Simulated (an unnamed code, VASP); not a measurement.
# Sn32O63 (V_O) in two plane-wave programs, part 2 of 2

Wanted: the spread between two codes on one cell, functional and k mesh. The cell is taken from a series of runs on this material, whose earlier steps may have relaxed, scaled, displaced or heated it; both programs get it as it stands.

VASP 6.6.1 and the unnamed code.

So far. Step 2 (VASP: single point, PBEsol, pair 1): The run ends at a pressure of 2.26 GPa, with forces up to 0.057 eV/Å.

## Step 6: VASP: single point, PBEsol, pair 2

Level of this step: PBEsol, spin-polarised from a ferromagnetic start; plane waves and PAW (Sn_d, O) (VASP).

The same cell, functional and mesh now go to VASP, with its own data sets.

Input file INCAR:

```
SYSTEM = Sn32O63
PREC = Accurate
ENCUT = 520
EDIFF = 1E-06
NELM = 200
ISMEAR = 0
SIGMA = 0.01
LREAL = Auto
ALGO = Normal
GGA = PS
NELECT = 825
NBANDS = 480
ISPIN = 2
MAGMOM = 0.01 0.01 0 0 0 0 0 0.01 0 0 0.01 0 0 0 0.01 0 0 0 0.01 0 0 0 0.01 0 0.01 0.01 0.01 0.01 0 0 0.01 0 0 0 0 0 0 0 0 0 0 0.01 0 0.01 0 0 0 0.01 0 0 0.01 0.01 0 0 0 0 0 0 0 0 0 0 0 0 0.01 0.01 0 0 0 0 0 0 0 0 0 0 0 0 0 0 0.01 0 0.01 0 0.02 0 0.01 0 0 0 0 0 0 0 0
LORBIT = 11
LWAVE = .FALSE.
LCHARG = .FALSE.
ISIF = 2
NUPDOWN = 1
LASPH = .TRUE.
GGA_COMPAT = .FALSE.
NCORE = 2
```

Input file POSCAR:

```
Sn32O63
1.0
    0.0000000000      9.5356236445      6.4238053132
    9.5356236445      0.0000000000      6.4238053132
    9.5356236445      9.5356236445      0.0000000000
Sn O
32 63
Direct
    0.1247600000      0.1247800000      0.1226900000
    0.3652700000      0.3653000000      0.3756700000
[... 2 atom lines left out ...]
    0.1218700000      0.1218900000      0.6279200000
[... 2 atom lines left out ...]
    0.2499900000      0.2500200000      0.7484900000
[... 1 atom line left out ...]
    0.3736300000      0.8751900000      0.3751700000
    0.0005400000      0.5005300000      0.9999900000
    0.2485300000      0.7511000000      0.2500700000
    0.1245000000      0.6260100000      0.6242900000
[... 1 atom line left out ...]
    0.9990800000      0.4991600000      0.5013900000
[... 2 atom lines left out ...]
    0.8751700000      0.3736600000      0.3751700000
    0.5005000000      0.0005600000      0.9999800000
    0.7510800000      0.2485500000      0.2500700000
    0.6259900000      0.1245200000      0.6242900000
[... 1 atom line left out ...]
    0.4991400000      0.9991100000      0.5013800000
[... 1 atom line left out ...]
    0.6344100000      0.6344400000      0.1064600000
[... 1 atom line left out ...]
    0.4998100000      0.4998300000      0.0012500000
    0.7496500000      0.7496700000      0.2488800000
[... 1 atom line left out ...]
    0.8777800000      0.8778100000      0.8720300000
    0.4998300000      0.4998600000      0.5140300000
[... 4 atom lines left out ...]
    0.4707400000      0.2783700000      0.1296700000
[... 1 atom line left out ...]
    0.2437400000      0.2438000000      0.4060100000
[... 3 atom lines left out ...]
    0.2826200000      0.4736900000      0.6140500000
[... 1 atom line left out ...]
    0.4736700000      0.2826300000      0.6140700000
[... 3 atom lines left out ...]
    0.2487700000      0.2487800000      0.5960100000
[... 2 atom lines left out ...]
    0.2253500000      0.5270000000      0.3774300000
    0.4727400000      0.7742100000      0.1299700000
    0.9998500000      0.4997700000      0.1537200000
    0.2487800000      0.7509700000      0.4026100000
[... 1 atom line left out ...]
    0.2505400000      0.7490500000      0.0976600000
[... 4 atom lines left out ...]
    0.9996200000      0.5000500000      0.6537100000
[... 2 atom lines left out ...]
    0.2532800000      0.7463700000      0.5969300000
    0.5269700000      0.2253800000      0.3774100000
    0.7741900000      0.4727700000      0.1299500000
[... 2 atom lines left out ...]
    0.4997300000      0.9998900000      0.1537200000
    0.7509200000      0.2488300000      0.4026100000
[... 1 atom line left out ...]
    0.7490500000      0.2505400000      0.0976600000
[... 4 atom lines left out ...]
    0.5000100000      0.9996600000      0.6537100000
[... 2 atom lines left out ...]
    0.7463700000      0.2532900000      0.5969300000
    0.5260100000      0.7171000000      0.3709700000
[... 1 atom line left out ...]
    0.7170700000      0.5260400000      0.3709900000
[... 1 atom line left out ...]
    0.4998400000      0.4998600000      0.1613100000
[... 1 atom line left out ...]
    0.7508400000      0.7508400000      0.0939800000
    0.5289000000      0.7213200000      0.8791800000
[... 1 atom line left out ...]
    0.7213000000      0.5289200000      0.8792100000
[... 1 atom line left out ...]
    0.4998400000      0.4998900000      0.6599700000
    0.7559300000      0.7560100000      0.8938400000
[... 1 atom line left out ...]
    0.7515700000      0.7515800000      0.5947700000
```

Input file KPOINTS:

```
Automatic mesh
0
Gamma
1 1 1
0 0 0
```

The projector-augmented-wave data sets are Sn_d and O (PBE family, release 64).

On the command line:

```sh
$ mpirun -np 8 vasp_gam
```

Numbers of over 12 decimals in the logs are rounded to 6 here.

Log:

```text
[banner, memory and clock lines left out]
running    8 mpi-ranks, on    1 nodes
[...]
[... a notice as in an earlier step ...]

 LDA part: xc-table for (Slater+PW92), standard interpolation
 POSCAR, INCAR and KPOINTS ok, starting setup
[...]
entering main loop
       N       E                     dE             d eps       ncg     rms          rms(c)
DAV:   1     0.246843632229E+05    0.24684E+05   -0.31036E+05  1944   0.313E+03
DAV:   2     0.605710874986E+04   -0.18627E+05   -0.17915E+05  1920   0.973E+02
DAV:   3     0.251014962495E+03   -0.58061E+04   -0.54481E+04  2144   0.392E+02
DAV:   4    -0.663605723315E+03   -0.91462E+03   -0.88935E+03  2200   0.167E+02
DAV:   5    -0.717547873101E+03   -0.53942E+02   -0.53222E+02  2328   0.398E+01BRMIX: very serious problems
 the old and the new charge density differ
 old charge density:   826.00000 new  825.00000
    0.580E+01
DAV:   6    -0.631099055410E+03    0.86449E+02   -0.33312E+02  2880   0.688E+01    0.219E+01
DAV:   7    -0.633096726484E+03   -0.19977E+01   -0.40938E+01  2200   0.982E+00    0.130E+01
DAV:   8    -0.632559201301E+03    0.53753E+00   -0.61922E+00  2664   0.681E+00    0.345E+00
DAV:   9    -0.632253118474E+03    0.30608E+00   -0.18135E+00  2704   0.502E+00    0.791E-01
[...]
DAV:  15    -0.632269842931E+03   -0.28016E-05   -0.35721E-05  2512   0.240E-02    0.970E-03
DAV:  16    -0.632269843348E+03   -0.41720E-06   -0.11872E-05  2512   0.126E-02    0.527E-03
DAV:  17    -0.632269842672E+03    0.67672E-06   -0.49804E-06  1928   0.754E-03
   1 F= -.63226984E+03 E0= -.63226984E+03  d E =-.223619E-50  mag=     1.0000
```

Parts of OUTCAR (step 6):

```text
  FREE ENERGIE OF THE ION-ELECTRON SYSTEM (eV)
  ---------------------------------------------------
  free  energy   TOTEN  =      -632.2698426716 eV

  energy  without entropy=     -632.2698426716  energy(sigma->0) =     -632.26984267

 magnetization (x)
# of ion       s       p       d       tot
------------------------------------------
    1        0.015   0.001   0.001   0.016
    2        0.027   0.008   0.003   0.038
    3        0.012   0.001   0.000   0.013
    4        0.011   0.001   0.000   0.012
    5        0.012   0.001   0.000   0.014
    6        0.010   0.000   0.000   0.011
    7        0.011   0.000   0.000   0.012
    8        0.014   0.001   0.001   0.015
    9        0.012   0.001   0.000   0.013
   10        0.013   0.001   0.000   0.014
   11        0.015   0.001   0.000   0.016
   12        0.013   0.001   0.000   0.014
   13        0.013   0.001   0.000   0.014
[...]
--------------------------------------------------
tot          0.677   0.082   0.021   0.781
```

The cell is charged against a uniform background.

The run ends at a pressure of -0.01 GPa, with forces up to 0.18 eV/Å.

## Step 7: Comparison

What differs besides the data sets and the points named for the pairs above, as far as they apply: VASP starts from the moments at which the unnamed code ended. Total energies have different zeros and are not compared.

Compared:

```
                             quantity  unnamed  VASP  difference
total moment, fixed by the input (μB)    1.00  1.00        0.00
```

Forces on 8 of the 95 atoms, those with the largest forces and the largest differences (eV/Å; atoms numbered as in POSCAR):

```
atom         unnamed x, y, z            VASP x, y, z
 Sn2  -0.086, -0.085, -0.183  -0.067, -0.066, -0.151
Sn25   -0.081, -0.081, 0.181   -0.067, -0.063, 0.143
Sn27   -0.069, -0.069, 0.002   -0.059, -0.059, 0.000
Sn31    0.121, 0.121, -0.004    0.103, 0.103, -0.005
 O38     0.038, 0.038, 0.034     0.012, 0.013, 0.019
 O51    -0.061, 0.068, 0.038    -0.059, 0.072, 0.043
 O65    0.068, -0.061, 0.037    0.071, -0.059, 0.044
 O85    0.148, 0.148, -0.010    0.124, 0.123, -0.012
```

The forces differ by 11 meV/Å r.m.s., which is 39.3 % of the r.m.s. force of 0.029 eV/Å (both taken over all components). The cell carries a charge of +1 e against a uniform background, so its pressure also hangs on how the neutralising background is counted, and in a defect's cell a gap may be the spacing between its levels.

## Step 8: Results

```json
{
 "difference in gap on the k mesh (single point, PBEsol, pair 1)": "8.0e-4 eV",
 "r.m.s. force difference (single point, PBEsol, pair 1)": "12 meV/Å",
 "difference in total moment, fixed by the input (single point, PBEsol, pair 2)": "0 μB",
 "r.m.s. force difference (single point, PBEsol, pair 2)": "11 meV/Å"
}
```

**Reading.** The r.m.s. force difference is 12 meV/Å (single point, PBEsol, pair 1), at about the 12 meV/Å picked in this series as the mark of a large difference. 1 further pair of this series is not shown here. How closely two codes agree says nothing of how well the functional describes the real material.

[Lines on the potential files, build, host, timing and source positions are cut from VASP's logs without a mark.]

[Logs are printed without paths, hosts, clocks, repeated set-up lines and the standing remarks that a program may print on its own settings, such as how far it seeks lower states.]

[Hosts, paths, dates, database ids (printed as entryN), source tags and the programs' standing remarks are cut or masked in the printed files.]

[VASP runs that did not converge can be left out without a line of their own.]
